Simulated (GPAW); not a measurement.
The system is MnRh.

```
CELL_PARAMETERS angstrom
3.04400 0.00000 0.00000
0.00000 3.04400 0.00000
0.00000 0.00000 3.04400
ATOMIC_POSITIONS crystal
Rh 0.50000 0.50000 0.50000
Mn 0.00000 0.00000 0.00000
```

Base run:

- Program: GPAW 26.7.0
- Functional: PBEsol
- Potentials or basis: PAW data sets generated in the run's folder for this functional
- Cutoff: 600 eV
- Basis: pw
- k mesh: 9 × 9 × 9
- Occupations: fermi-dirac, width 0.05 eV
- Spin: collinear spin, ferromagnetic start
- Starting moments: [0.6, 4.0] μB
- Hubbard terms: Mn d U = 6 eV

Its results: pressure 12.7 GPa; net moment 4.80 μB per cell; site moments Rh +0.20; Mn +4.37 μB.

Task: The run is repeated on the same cell with these changes: hubbard terms from Mn d U = 6 eV to Mn d U = 2 eV. What comes out?

Result: Pressure -1.2 GPa; net moment 4.16 μB per cell; site moments Rh +0.15; Mn +3.84 μB.

Caveats: the U is typed as a test and isn't derived for this compound.

Not every run made on this cell is shown here.

Timing: of two timed runs behind this (PBEsol+U band structure; inputs of 2 atoms), the shorter needed 87 s of wall time and the longer 90 s, on one thread of Intel Xeon Platinum 8488C (Sapphire Rapids). The hosts were shared, so the times are rough.
